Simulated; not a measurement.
Crystal: InTe.

```
CELL_PARAMETERS angstrom
3.88236 0.00000 0.00000
0.00000 3.88236 0.00000
0.00000 0.00000 3.88236
ATOMIC_POSITIONS crystal
Te 0.50000 0.50000 0.50000
In 0.00000 0.00000 0.00000
```

The cell comes from a database or a generator and needn't be the stable form of this composition.

Base run:

| Item | Value |
| --- | --- |
| Program | unnamed code |
| Functional | LDA |
| Potentials or basis | all-electron LAPW, scalar-relativistic |
| Cutoff | 157 eV (chosen from the basis error) |
| Basis error allowed | 0.001 eV/atom |
| k mesh | 7 × 7 × 7 |
| Occupations | fermi-dirac, width 0.05 eV |
| Spin | no spin polarisation |

Its results: pressure -3.7 GPa.

Problem. The run is repeated on the same cell with these changes: functional from LDA to PBE. What comes out?

Solution. Pressure 0.1 GPa.

PBE binds less tightly than LDA, so the same cell stands under more pressure.

Wall times with 2 atoms in the input: PBE band structure, 23 s; LDA band structure, 29 s. They ran on one thread of Intel Xeon at 2.5 GHz (Skylake/Cascade Lake). The times give a sense of scale, and aren't a controlled comparison. The hosts were shared, and the program was a development build.
